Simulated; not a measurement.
# Relaxing Li5Ga4

Theory: DFT PBE, scalar-relativistic, plane waves, PAW. Cutoff 420 eV, Γ-centred k mesh, Gaussian smearing, no spin polarisation in the final step.

The start is a database structure of Li5Ga4, space group P-3m1 (No. 164).

```
Li Ga
1.0
     4.31405    0.00000    0.00000
    -2.15702    3.73608    0.00000
     0.00000    0.00000    8.21942
Li Ga
5 4
Direct
  0.33333 0.66667 0.11853
  0.66667 0.33333 0.88147
  0.33333 0.66667 0.44687
  0.66667 0.33333 0.55313
  0.00000 0.00000 0.00000
  0.33333 0.66667 0.77808
  0.66667 0.33333 0.22192
  0.00000 0.00000 0.33340
  0.00000 0.00000 0.66660
```

Steps on the 12×12×6 mesh (9 atoms). 4 of 5 steps are shown, and the free energy counts from the last. Trial steps that were taken back and renewals of the plane-wave basis can be among the rows.

| step | ΔF (meV/atom) | V (Å³/atom) | P (GPa) | largest force component (eV/Å) |
| --- | --- | --- | --- | --- |
| 1 | 2.9 | 14.72 | 1.53 | 0.053 |
| 2 | 0.3 | 15.16 | 0.18 | 0.068 |
| 3 | 0.1 | 15.23 | -0.03 | 0.013 |
| 5 | 0.0 | 15.22 | -0.01 | 0.004 |

A final relaxation ran on a 12×12×6 mesh. The relaxed crystal, P-3m1 (No. 164):

Space group P-3m1 (No. 164). a = 4.379 Å, b = 4.379 Å, c = 8.248 Å, α = 90.00°, β = 90.00°, γ = 120.00°
```
atom site symmetry x y z
  Li    2d       3m.  0.3333  0.6667  0.1190
  Li    2d       3m.  0.3333  0.6667  0.4474
  Li    1a      -3m.  0.0000  0.0000  0.0000
  Ga    2d       3m.  0.3333  0.6667  0.7798
  Ga    2c       3m.  0.0000  0.0000  0.3328
```

```json
{"Volume per atom": "15.22 Å³", "Density": "3.80 g/cm³", "Energy over the elements": "-0.34 eV/atom", "Gap on the 12×12×6 mesh": "0 eV (a metal)"}
```

Formation energies are uncorrected and refer to the elements' standard structures at the same level.

The final run used a 12×12×6 mesh on its 9-atom cell and 0.10 eV smearing. For metals, differences of a few meV/atom aren't resolved.

Symmetry constrained the relaxation, so the result can be a saddle point.

Cost: 2 runs of about 4 core-minutes in all, on Arm Neoverse V1 (shared hosts).